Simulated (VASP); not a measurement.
# CuPd (Pm-3m) in VASP: notebook, part 2 of 2

VASP 6.6.1. Earlier steps stand in the parts before.

## 3. Relaxation of cell and atoms, PBE

This run uses another cell than the first one, of 13.34 Å³/atom, 0.974 times its volume.

INCAR

```
SYSTEM = CuPd
PREC = Accurate ; ENCUT = 600
EDIFF = 1E-6 ; ISMEAR = 0
SIGMA = 0.1 ; LREAL = .False.
LASPH = .True. ; NELM = 80
ALGO = Fast ; ISIF = 3
LWAVE = .False. ; LCHARG = .False.
GGA = PE ; IBRION = 2
NSW = 100 ; EDIFFG = -0.005
```

KPOINTS

```
regular mesh
0
Gamma
  14 14 14
  0 0 0
```

POSCAR

```
CuPd
1.0
    2.9880000000      0.0000000000      0.0000000000
    0.0000000000      2.9880000000      0.0000000000
    0.0000000000      0.0000000000      2.9880000000
Cu Pd
1 1
Direct
    0.0000000000      0.0000000000      0.0000000000
    0.5000000000      0.5000000000      0.5000000000
```

Potentials or basis: VASP PAW PBE potentials, release 64 (Cu, Pd).

Run with:

```bash
cat potpaw_PBE.64/Cu/POTCAR potpaw_PBE.64/Pd/POTCAR > POTCAR
mpirun -np 1 vasp_std > vasp.out
```

OUTCAR:

```text
SYSTEM = CuPd
   PREC = Accurate
   ENCUT = 600
   EDIFF = 1E-6
   ISMEAR = 0
   LREAL = .False.
   LASPH = .True.
   NELM = 80
   ISIF = 3
   GGA = PE
   IBRION = 2
   NSW = 100
   EDIFFG = -0.005

 ion  position               nearest neighbor table
   1  0.000  0.000  0.000-   2 2.59   2 2.59   2 2.59   2 2.59   2 2.59   2 2.59   2 2.59   2 2.59

   2  0.500  0.500  0.500-   1 2.59   1 2.59   1 2.59   1 2.59   1 2.59   1 2.59   1 2.59   1 2.59

  LATTYP: Found a simple cubic cell.
 ALAT       =     2.9880000000

  Lattice vectors:

 A1 = (   2.9880000000,   0.0000000000,   0.0000000000)
 A2 = (   0.0000000000,   2.9880000000,   0.0000000000)
 A3 = (   0.0000000000,   0.0000000000,   2.9880000000)

Analysis of symmetry for initial positions (statically):
=====================================================================
 Subroutine PRICEL returns:
[... 346 lines left out ...]
      8       6.9028      2.00000
      9       7.8365      1.88905
     10       7.8365      1.88905
     11       7.8365      1.88905
     12      16.8428      0.00000
     13      16.8428      0.00000
     14      16.8428      0.00000
[... 377 lines left out ...]
      1       2.9779      2.00000
      2       4.1693      2.00000
      3       5.0166      2.00000
      4       5.1702      2.00000
      5       5.7191      2.00000
      6       5.7199      2.00000
      7       6.4476      2.00000
      8       6.5874      2.00000
      9       6.9309      2.00000
     10       7.1945      2.00000
     11       7.7739      1.98679
     12      11.0861      0.00000
     13      16.4529      0.00000
     14      21.1153      0.00000

 [... further k-points ...]

------------------------ aborting loop because EDIFF is reached ----------------------------------------

  FORCE on cell =-STRESS in cart. coord.  units (eV):
  Direction    XX          YY          ZZ          XY          YZ          ZX
  --------------------------------------------------------------------------------------
  -------------------------------------------------------------------------------------
  Total       -0.0025005     -0.0025005     -0.0025005     -0.0000000      0.0000000      0.0000000
  in kB       -0.1461692     -0.1461692     -0.1461692     -0.0000000      0.0000000      0.0000000
  external PRESSURE =      -0.1461692 kB  Pullay stress =       0.0000000 kB
[... 17 lines left out ...]
  FREE ENERGIE OF THE ION-ELECTRON SYSTEM (eV)
  ---------------------------------------------------
  free  energy   TOTEN  =        -9.1884136602 eV

  energy  without entropy=       -9.1816605038  energy(sigma->0) =       -9.18503708

 reached required accuracy - stopping structural energy minimisation
```

OSZICAR:

```text
N       E                     dE             d eps       ncg     rms          rms(c)
DAV:   1     0.133178826898E+03    0.13318E+03   -0.11592E+04  3494   0.237E+03
DAV:   2    -0.485459969878E+01   -0.13803E+03   -0.13118E+03  3474   0.358E+02
DAV:   3    -0.104217171608E+02   -0.55671E+01   -0.54054E+01  4012   0.842E+01
[... 58 lines left out ...]
RMM:   3    -0.918847154104E+01    0.10306E-03   -0.11541E-03  3383   0.692E-01    0.738E-02
RMM:   4    -0.918841852041E+01    0.53021E-04   -0.13461E-04  3387   0.195E-01    0.217E-02
RMM:   5    -0.918841527873E+01    0.32417E-05   -0.24729E-05  3371   0.103E-01    0.164E-02
RMM:   6    -0.918841434804E+01    0.93069E-06   -0.22229E-05  3383   0.781E-02    0.785E-03
RMM:   7    -0.918841366021E+01    0.68783E-06   -0.43864E-06  2706   0.437E-02
   5 F= -.91884137E+01 E0= -.91850371E+01  d E =-.100794E-01
```

CONTCAR:

```text
CuPd
   1.00000000000000
     3.0150532049734182   -0.0000000000000000   -0.0000000000000000
     0.0000000000000000    3.0150532049734182   -0.0000000000000000
     0.0000000000000000    0.0000000000000000    3.0150532049734182
  Cu              Pd
     1     1
Direct
     0.0000000000000000    0.0000000000000000    0.0000000000000000
     0.5000000000000000    0.5000000000000000    0.5000000000000000

  0.00000000E+00  0.00000000E+00  0.00000000E+00
  0.00000000E+00  0.00000000E+00  0.00000000E+00
```

It took 55 s on 1 thread of Intel Xeon 6975P-C (Granite Rapids), shared host; peak memory 0.19 GiB.

Results:

```
Free energy                            : -9.1884 eV
Relaxed volume                         : 13.70 Å³/atom
Relaxed cell                           : a = 3.015 Å, b = 3.015 Å, c = 3.015 Å, α = 90.00°, β = 90.00°, γ = 90.00°
Space group after relaxing (to 0.05 Å) : Pm-3m (No. 221)
Energy gained by relaxing              : 5.0 meV/atom
Ionic steps                            : 5
Pressure after relaxing                : 0.0 GPa
Band gap on the k mesh                 : none (metal or under the smearing width)
```

The path:
| step | energy change (eV) | largest force (eV/Å) | pressure (GPa) | volume (Å³) |
| --- | --- | --- | --- | --- |
| 1 | 0.0000 | 0.0000 | 4.65 | 26.68 |
| 2 | 0.0000 | 0.0000 | -3.31 | 28.20 |
| 3 | -0.0101 | 0.0000 | 0.28 | 27.38 |
| 4 | -0.0101 | 0.0000 | -0.30 | 27.44 |
| 5 | -0.0101 | 0.0000 | -0.01 | 27.41 |

Final structure:
```xyz
2
Lattice="3.0151 0.0000 0.0000 0.0000 3.0151 0.0000 0.0000 0.0000 3.0151" Properties=species:S:1:pos:R:3 pbc="T T T"
Cu    0.0000    0.0000    0.0000
Pd    1.5075    1.5075    1.5075
```

Levels at points of the mesh, in eV from the Fermi level:
| k point | band 7 | band 8 | band 9 | band 10 | band 11 | band 12 | band 13 | band 14 |
| --- | --- | --- | --- | --- | --- | --- | --- | --- |
| (0.00, 0.00, 0.00) | -1.05 | -1.05 | -0.11 | -0.11 | -0.11 | 8.89 | 8.89 | 8.89 |
| (0.50, 0.00, 0.00) | -1.86 | -1.86 | -1.51 | -0.95 | -0.56 | 1.11 | 14.52 | 15.66 |
| (0.50, 0.50, 0.00) | -0.96 | -0.22 | 0.03 | 0.03 | 0.95 | 0.95 | 6.59 | 6.74 |
| (0.50, 0.50, 0.50) | -1.18 | -1.18 | -0.17 | -0.17 | 6.30 | 7.85 | 7.85 | 7.85 |

PBE usually gives volumes a little too large and moduli too small. Zero-point motion and thermal expansion aren't in these numbers.

## 4. Single point, PBE

INCAR

```
SYSTEM = CuPd
ALGO = Normal ; EDIFF = 1E-6
ENCUT = 520 ; GGA = PE
ISIF = 2 ; ISMEAR = 0
LASPH = .True. ; LCHARG = .True.
LELF = .True. ; LREAL = .False.
LVHAR = .True. ; LWAVE = .False.
NBANDS = 18 ; NELM = 100
PREC = Accurate ; SIGMA = 0.15
```

KPOINTS

```
k-points
0
Gamma
  16 16 16
  0 0 0
```

POSCAR

```
CuPd
1.0
    3.0143378005      0.0000000000      0.0000000000
    0.0000000000      3.0143378005      0.0000000000
    0.0000000000      0.0000000000      3.0143378005
Cu Pd
1 1
Direct
    0.0000000000      0.0000000000      0.0000000000
    0.5000000000      0.5000000000      0.5000000000
```

Run with:

```bash
cat potpaw_PBE.64/Cu/POTCAR potpaw_PBE.64/Pd/POTCAR > POTCAR
mpirun -np 1 vasp_std > vasp.out
```

Wall time 22 s (1 thread of Intel Xeon 6975P-C (Granite Rapids), shared host); peak memory 0.2 GiB.

The run converged. Its results:

```yaml
Free_energy: -9.1932 eV
Pressure: 0.1 GPa
Band_gap_on_the_k_mesh: none (metal or under the smearing width)
```

Levels at points of the mesh, in eV from the Fermi level:
| k point | band 7 | band 8 | band 9 | band 10 | band 11 | band 12 | band 13 | band 14 | band 15 | band 16 |
| --- | --- | --- | --- | --- | --- | --- | --- | --- | --- | --- |
| (0.00, 0.00, 0.00) | -1.07 | -1.07 | -0.13 | -0.13 | -0.13 | 8.88 | 8.88 | 8.88 | 15.75 | 15.75 |
| (0.50, 0.00, 0.00) | -1.88 | -1.88 | -1.54 | -0.97 | -0.59 | 1.09 | 14.51 | 15.64 | 15.64 | 15.75 |
| (0.50, 0.50, 0.00) | -0.99 | -0.25 | 0.01 | 0.01 | 0.93 | 0.93 | 6.58 | 6.72 | 15.32 | 16.45 |
| (0.50, 0.50, 0.50) | -1.20 | -1.20 | -0.19 | -0.19 | 6.29 | 7.83 | 7.83 | 7.83 | 9.15 | 9.15 |

## 5. Single point, PBE

INCAR

```
PREC = Accurate
ENCUT = 520
EDIFF = 1E-6
ISMEAR = 0
SIGMA = 0.15
LREAL = F
LASPH = T
NELM = 80
ALGO = Normal
ISIF = 2
LWAVE = F
LCHARG = T
GGA = PE
LELF = T
LVHAR = T
NBANDS = 18
```

KPOINTS

```
Automatic mesh
0
Gamma
  14 14 14
```

POSCAR is that of step 4.

Run with:

```bash
cat potpaw_PBE.64/Cu/POTCAR potpaw_PBE.64/Pd/POTCAR > POTCAR
mpirun -np 1 vasp_std > vasp.out
```

It took 17 s on 1 thread of Intel Xeon 6975P-C (Granite Rapids), shared host; peak memory 0.18 GiB.

Results (log left out):

```yaml
Free_energy: -9.1930 eV
Pressure: 0.2 GPa
Band_gap_on_the_k_mesh: none (metal or under the smearing width)
```

Levels at points of the mesh, in eV from the Fermi level:
```
           k point  band 9  band 10  band 11  band 12  band 13  band 14
(0.00, 0.00, 0.00)   -0.14    -0.14    -0.14     8.88     8.88     8.88
(0.50, 0.00, 0.00)   -1.54    -0.97    -0.59     1.09    14.51    15.64
(0.50, 0.50, 0.00)    0.01     0.01     0.93     0.93     6.58     6.72
(0.50, 0.50, 0.50)   -0.19    -0.19     6.29     7.83     7.83     7.83
```

## 6. Summary

| task | cell | k mesh | cutoff (eV) | smearing | gap on the mesh (eV) | pressure (GPa) |
| --- | --- | --- | --- | --- | --- | --- |
| single point | Pm-3m, 13.69 Å³/atom | 14 × 14 × 14 | 520 | gaussian 0.1 eV | none | 0.2 |
| relaxation of cell and atoms | relaxed | 14 × 14 × 14 | 600 | gaussian 0.1 eV | none | 0.0 |
| single point | Pm-3m, 13.69 Å³/atom | 16 × 16 × 16 | 520 | gaussian 0.15 eV | none | 0.1 |
| single point | Pm-3m, 13.69 Å³/atom | 14 × 14 × 14 | 520 | gaussian 0.15 eV | none | 0.2 |

Alike in all rows: level PBE; potentials or basis VASP PAW PBE potentials, release 64 (Cu, Pd); no spin polarisation.

Every run on the cell as given and a fine mesh finds a metal.

Absolute energies hang on the potentials; compare differences alone.
